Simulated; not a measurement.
# TiTeS, space group P3m1: a scan of the Hubbard U

Program: the DFT code, driven from Python.

Notebook, run cell by cell (the value of a cell's last expression is shown):

**Cell 1**
```python
import warnings

import dft as az
import numpy as np
import pandas as pd
```

**Cell 2**
```python
SETTINGS = {
    "sigma": 0.02,
    "functional": "pbesol",
    "dispersion": "D3(BJ)",
    "kmesh": (6, 6, 4),
}


def count_gap(report):
    # lowest empty less highest filled band, counting bands; zero where they overlap
    return max(report.get("gap_by_band_count_ev") or 0.0, 0.0)
```

**Cell 3**
```python
warnings.simplefilter("ignore", az.DeckWarning)
```

**Cell 4**
```python
cell = (
    az.Lattice.from_parameters(3.603501, 3.603501, 6.525586, alpha=90.0, beta=90.0, gamma=120.0)
    .atom("Ti", [1 / 3, 2 / 3, 0.033265])
    .atom("Te", [0.0, 0.0, 0.74701])
    .atom("S", [2 / 3, 1 / 3, 0.219724])
)
```

**Cell 5**
```python
calc = (
    cell.calculation()
    .occupations(az.OccupationsMethod.METHFESSEL_PAXTON, width=SETTINGS["sigma"])
    .functional(SETTINGS["functional"], dispersion=SETTINGS["dispersion"])
    .basis(16 * az.Ha)
    .kpoints(*SETTINGS["kmesh"])
    .band_table()
)
rows = []
for u in [1.0, 3.0, 5.0, 7.0]:
    data = calc.hubbard("Ti", "d", u_eff=u).run().report
    shell = data["hubbard"]["n_scf"]
    rows.append((u, count_gap(data), sum(shell) / len(shell), data["n_iterations"]))
print(pd.DataFrame(rows, columns=["U_eff eV", "gap by band count eV", "Ti d occupation (projector)", "iterations"]).round(4).to_string(index=False))
```
Output:
```text
 U_eff eV  gap by band count eV  Ti d occupation (projector)  iterations
      1.0                0.0000                       2.7593          10
      3.0                0.0000                       2.6614          13
      5.0                0.1779                       2.5457          10
      7.0                0.4994                       2.4423          11
```

The run is spin-unpolarised. Dispersion corrections can be off by several per cent in the lattices of metals, and by several GPa in the pressure at a fixed cell. A gap by band count of zero or less means overlapping bands, a metal. A Hubbard U without spin forces both spins into the same orbitals, which can open a gap or pick a state that a spin-polarised run wouldn't. The structure comes from a database of computed cells and needn't be a stable or known phase. Gaps and levels are Kohn-Sham values on a finite set of k-points, without spin-orbit coupling. Shell occupations and the effect of U depend on the projectors; a run with no .spin step is spin-unpolarised, and each U may end in a state that isn't the lowest. The script silences the warnings on its input, which a real study should read. Timing: 23 s on 1 thread of Arm Neoverse V1, with other jobs on the host, peak memory 0.5 GiB.
